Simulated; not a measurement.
# InPd (Pm-3m): relaxation of cell and atoms with PBEsol

Aim: the relaxation of cell and atoms of InPd with PBEsol.

All numbers are computed with an electronic-structure code; they aren't measurements. Logs are shortened: lines on timing, memory, paths and dates and some standing lists are left out, and cuts for length are marked.

**1. Starting point**

It takes space group Pm-3m (No. 221, cubic). Conventional cell: a = 3.272 Å, b = 3.272 Å, c = 3.272 Å, α = 90.00°, β = 90.00°, γ = 90.00°. In (site symmetry m-3m) is surrounded by 8 Pd at 2.83 Å. Pd (site symmetry m-3m) is surrounded by 8 In at 2.83 Å.

The cell comes from a database or a generator and needn't be the stable form of this composition.

**2. Relaxation of cell and atoms, PBEsol, target pressure 30 GPa, at which the enthalpy is minimised**

The input, input.yaml:

```yaml
crystal:
  lattice:
    - [3.27188478, 0.0, 0.0]
    - [0.0, 3.27188478, 0.0]
    - [0.0, 0.0, 3.27188478]
  atoms:
    - { symbol: In, position: [0.0, 0.0, 0.0] }
    - { symbol: Pd, position: [0.5, 0.5, 0.5] }
kpoints:
  mp_grid: { grid: [8, 8, 8] }
scf:
  occupations: { method: fermi_dirac, width: 0.05 }
hamiltonian:
  xc: pbesol
  pseudopotentials: { kind: all_electron, lapw: { basis_error: 0.001 } }
output:
  forces: true
  stress: true
relax:
  f_tol: 0.01
  max_steps: 60
  cell: { p_target: 30 }
```

Potentials or basis: all-electron LAPW, scalar-relativistic.

On the command line:

```console
$ dft run input.yaml --threads 1 --pin off --max-ram 3072MiB --backend cpu --events-out ev --progress --plain --runs-dir out
```

The program printed:

```text
Warning: RAYON_NUM_THREADS=1 ignored (pool sized by the plan → 1); use --threads N
The last accepted step is kept in <dir> (removed where the run ends without a failure and the disk answers)
LAPW: plane waves up to 8.400 Å⁻¹, error target 1.0e-3 eV per atom; small_component_spin mean_spin; Pd in spheres of 1.371 Å, 28 of its electrons in bands, Dirac shells []; In in spheres of 1.378 Å, 21 of its electrons in bands, Dirac shells [] (how accurate: hamiltonian.pseudopotentials.lapw.basis_error, Limitations)
Engine: dft, x86_64-unknown-linux-gnu
Pseudopotentials: kind: all_electron
Pseudopotential: In, LAPW, valence charge 21, lapw/all_electron/scalar/gaussian/In, Koelling and Harmon's equation, gaussian nucleus
Pseudopotential: Pd, LAPW, valence charge 28, lapw/all_electron/scalar/gaussian/Pd, Koelling and Harmon's equation, gaussian nucleus
Functional definition: PBEsol
  exchange = pbesol_x
  correlation = pbesol_c
Crystal: 2 atoms, lattice volume = 35.026 Å³
Basis set: ecut = 268.8058528822701 eV, 365 PW (Γ), exchange–correlation at level 2
Bands: 30, of which v1, the nominal top of the filled ones, is band 25 counted from 1 (24 counted from 0)
Symmetry: 48 space group operations
Space group: Pm-3m (ITA 221), of the structure as read, at distance tolerance 3.3e-5 Å
k-points: 35 of 512
Non-local potential: In, projectors of the file, none
Non-local potential: Pd, projectors of the file, none
Initial density: superposition of atomic densities (chi_scale 0.1, normalization cell, long waves kept (reshape's long-wave potential 0.00 eV rms))
Initial wavefunctions: plane waves of lowest kinetic energy (no species holds an atomic orbital)
Functional: x = pbesol(κ = 0.804, μ = 0.12345679012345678), c = pbesol(β = 0.046)
iter 1 solved again at ethr=3.45e-3 eV; its pass at ethr=1.00e-1 eV (dr2=1.69e0 eV) is discarded
SCF iter   1: F=—  HF=-297216.757678 eV  |F-HF|=—  |Δ(HF+E_count)|=         —  Δρ=6.08e-2  dr2=1.69e0  ethr=3.45e-3  ⟨swp⟩=2.0  Hψ=6621  notcnv=0
preconditioner: auto → Kerker (q_TF=auto, 2.885 Å⁻¹)  [metal: Δε(μ)=0.094 eV  Ē_g=15.037 eV  σ=0.050 eV  W_gap=0.43  n_scr=18 (ndim 8)  ℏωp=30.1 eV  f_vac=0.000  D(μ)=1.69/eV (n_scr^D=18)]
SCF iter   2: F=—  HF=-297216.298214 eV  |F-HF|=—  |Δ(HF+E_count)|=   4.59e-1  Δρ=2.80e-2  dr2=4.75e-1  ethr=3.45e-3  ⟨swp⟩=2.7  Hψ=3024  notcnv=0
preconditioner: auto → Resta (q_TF=auto, 2.885 Å⁻¹)  ε∞=4.7  [insulator: Δε(μ)=0.249 eV  Ē_g=15.623 eV  σ=0.050 eV  W_gap=0.84  n_scr=18 (ndim 8)  ℏωp=30.1 eV  f_vac=0.000  D(μ)=0.45/eV (n_scr^D=0)  ε∞_Penn≈4.7]
iter 3 solved again at ethr=7.49e-5 eV; its pass at ethr=9.69e-4 eV (dr2=3.67e-2 eV) is discarded
SCF iter   3: F=—  HF=-297215.125404 eV  |F-HF|=—  |Δ(HF+E_count)|=    1.17e0  Δρ=1.07e-2  dr2=3.67e-2  ethr=7.49e-5  ⟨swp⟩=2.0  Hψ=5183  notcnv=0
SCF iter   4: F=—  HF=-297215.111541 eV  |F-HF|=—  |Δ(HF+E_count)|=   1.39e-2  Δρ=5.00e-3  dr2=9.72e-3  ethr=7.49e-5  ⟨swp⟩=2.0  Hψ=2961  notcnv=0
SCF iter   5: F=—  HF=-297215.110561 eV  |F-HF|=—  |Δ(HF+E_count)|=   9.80e-4  Δρ=1.84e-3  dr2=1.51e-3  ethr=1.98e-5  ⟨swp⟩=2.0  Hψ=2959  notcnv=0
SCF iter   6: F=—  HF=-297215.110721 eV  |F-HF|=—  |Δ(HF+E_count)|=   1.60e-4  Δρ=2.75e-4  dr2=2.51e-5  ethr=3.09e-6  ⟨swp⟩=2.0  Hψ=2959  notcnv=0
SCF iter   7: F=—  HF=-297215.110696 eV  |F-HF|=—  |Δ(HF+E_count)|=   2.50e-5  Δρ=1.09e-4  dr2=1.97e-6  ethr=5.13e-8  ⟨swp⟩=2.0  Hψ=2959  notcnv=0
[... 51 lines left out ...]
preconditioner: auto → Resta (q_TF=auto, 2.968 Å⁻¹)  ε∞=4.7  [insulator: Δε(μ)=0.341 eV  Ē_g=16.927 eV  σ=0.050 eV  W_gap=0.54  n_scr=18 (ndim 8)  ℏωp=32.8 eV  f_vac=0.000  D(μ)=1.16/eV (n_scr^D=6)  ε∞_Penn≈4.7]
SCF iter   2: F=-297214.742911 eV  HF=-297214.742911 eV  |F-HF|=3.99e-8  |Δ(HF+E_count)|=   6.08e-8  Δρ=5.94e-6  dr2=1.65e-8  ethr=6.15e-12 (applied; sched 1.00e-12)  ⟨swp⟩=3.0  Hψ=3169  notcnv=0
SCF 5 converged in 2 iterations: F = -297214.742911 eV  dr2 = 1.65e-8
relax step   5: F+E_penalty+E_count = -297214.74291071 eV  Δ(F+E_penalty+E_count) = +1.260e-3 eV  max|allowed force component| = 1.085e-30 eV/Å  Δτ_max = 0.0000 Å  P = +29.999 GPa  Ω = 29.563 Å³  (2 SCF iters, accepted)
iter 1 solved again at ethr=3.13e-11 eV; its pass at ethr=1.00e-1 eV (dr2=1.53e-8 eV) is discarded
SCF iter   1: F=—  HF=-297214.742910 eV  |F-HF|=—  |Δ(HF+E_count)|=         —  Δρ=5.95e-6  dr2=1.66e-8  ethr=3.13e-11  ⟨swp⟩=4.6  Hψ=5874  notcnv=0  reapply=3
iter 2 solved again at ethr=1.00e-12 eV; its pass at ethr=3.13e-11 eV (dr2=1.29e-10 eV) is discarded
SCF iter   2: F=-297214.742910 eV  HF=-297214.742910 eV  |F-HF|=1.25e-8  |Δ(HF+E_count)|=   6.21e-8  Δρ=1.05e-6  dr2=1.30e-10  ethr=4.08e-12 (applied; sched 1.00e-12)  ⟨swp⟩=2.0  Hψ=5066  notcnv=0
SCF 6 converged in 2 iterations: F = -297214.742910 eV  dr2 = 1.30e-10
relax step   6: F+E_penalty+E_count = -297214.74291039 eV  Δ(F+E_penalty+E_count) = +3.222e-7 eV  max|allowed force component| = 1.972e-30 eV/Å  Δτ_max = 0.0000 Å  P = +29.999 GPa  Ω = 29.563 Å³  stress off target by 7.85e-4 GPa  SCF on the basis re-selected at this cell (its energy is not comparable with the rows above)  (2 SCF iters)
basis re-selected at this cell: Δ(F+E_penalty+E_count) = +3.222e-7 eV, ΔP = -0.000 GPa vs the last step (what re-selecting the basis moved, after the strain that the cell walked since its last selection, with what the two solves' SCF thresholds leave and, on support functions, any second-order correction that the steps lacked; it is no measure of the basis error at this ecutwfc). This SCF's stress stands 7.85e-4 GPa from its target on what of the cell is left free (relax.cell.stress_tol is 5.00e-2 GPa) and its largest allowed force component is 1.97e-30 eV/Å (relax.f_tol is 1.00e-2 eV/Å): within both
SCF converged after 2 iterations
Free energy (F): -297214.742910 eV
Harris-Foulkes:  -297214.742910 eV  (|F-HF|=1.25e-8)
Internal energy: -297214.734205 eV  (E = F + TS)
E sigma→0 (E₀):  -297214.738558 eV
Entropy (-TS):   -0.008705 eV (-4.353 meV/atom)
Fermi energy:    24.265823 eV
--- Per-component energies (eV) ---
  E_band       = -3415.419382
  E_kinetic    = 311130.054560
  E_xc         = -8141.354925
  E_electrostatic = -600203.433840  (all electrons and nuclei)
  E_smearing   = -0.008705  (= −TS)
  E_closure    = 0.000000  (closes the sum)
  E_atoms      = -297206.643310  (free atoms, spherical and without spin; not in F)
  Σ components = -297214.742910   (vs F -297214.742910, Δ=0.00e0)
  Basis errors (estimates in eV, not in F): energy 3.2e-4 per atom: plane waves 3.0e-4 (1.6e-4 summed), levels above the bands 6.0e-48, relativity 1.6e-8, radial functions 2.3e-5, core shells 1.1e-6; eigenvalues (radial functions only) 1.9e-6; not estimated: angular momenta, meshes, grids; target (lapw.basis_error) 1.0e-3; muffin-tin radii Pd 1.296 Å, In 1.302 Å
--- Forces (eV/Å), atoms counted from 1 ---
  atom   1  In    -0.00000000    -0.00000000     0.00000000
  atom   2  Pd     0.00000000    -0.00000000    -0.00000000
  max |Σ_I F_I| component: 2.43e-30 eV/Å
--- Stress (GPa, compression-positive) ---
       29.999215      -0.000000      -0.000000
       -0.000000      29.999215       0.000000
       -0.000000       0.000000      29.999215
  P = ⅓ Tr σ = 29.9992 GPa (299.992 kbar)
--- Relaxed structure (5 steps of the walk, 5 accepted, 1 SCFs on fresh bases) ---
  F+E_penalty+E_count = -297214.74291039 eV   max|allowed force component| = 1.972e-30 eV/Å   (the final SCF, on the basis selected at the relaxed cell)
  cell:  # Å, volume = 29.5631 Å³
    - [3.092073500553937, 3.771612807758337e-34, -5.777789833161707e-34]
    - [9.549402640920044e-34, 3.0920735005539375, 0.0]
    - [-9.62964972193618e-34, 9.62964972193618e-35, 3.0920735005539375]
  atoms:
    - { symbol: In, position: [-1.1850327665798008e-48, -1.2263127587282775e-36, -1.2263127587291837e-36] }
    - { symbol: Pd, position: [0.5, 0.49999999999999994, 0.49999999999999994] }
```

Run time: 26 s. Hardware: 1 thread of Intel Xeon 6975P-C (Granite Rapids), shared host; peak memory 0.4 GiB.

What came out:

```yaml
Free_energy: -297214.7429 eV
Relaxed_volume: 14.78 Å³/atom
Relaxed_cell: a = 3.092 Å, b = 3.092 Å, c = 3.092 Å, α = 90.00°, β = 90.00°, γ = 90.00°
Space_group_after_relaxing_to_0.05_Å: Pm-3m (No. 221)
Energy_change_on_relaxing_the_enthalpy_is_what_falls: +183.9 meV/atom
Ionic_steps: 6
Pressure_after_relaxing: 30.0 GPa
```

Step by step:
| step | energy change (eV) | largest force (eV/Å) | volume (Å³) |
| --- | --- | --- | --- |
| 1 | 0.0000 | 0.0000 | 35.03 |
| 2 | 0.2679 | 0.0000 | 30.15 |
| 3 | 0.4062 | 0.0000 | 29.36 |
| 4 | 0.3665 | 0.0000 | 29.57 |
| 5 | 0.3678 | 0.0000 | 29.56 |
| 6 | 0.3678 | 0.0000 | 29.56 |

Final structure:
```
CELL_PARAMETERS angstrom
3.09207 0.00000 0.00000
0.00000 3.09207 0.00000
0.00000 0.00000 3.09207
ATOMIC_POSITIONS crystal
In 0.00000 0.00000 0.00000
Pd 0.50000 0.50000 0.50000
```

Caveat: the volume moved by over 15 %.
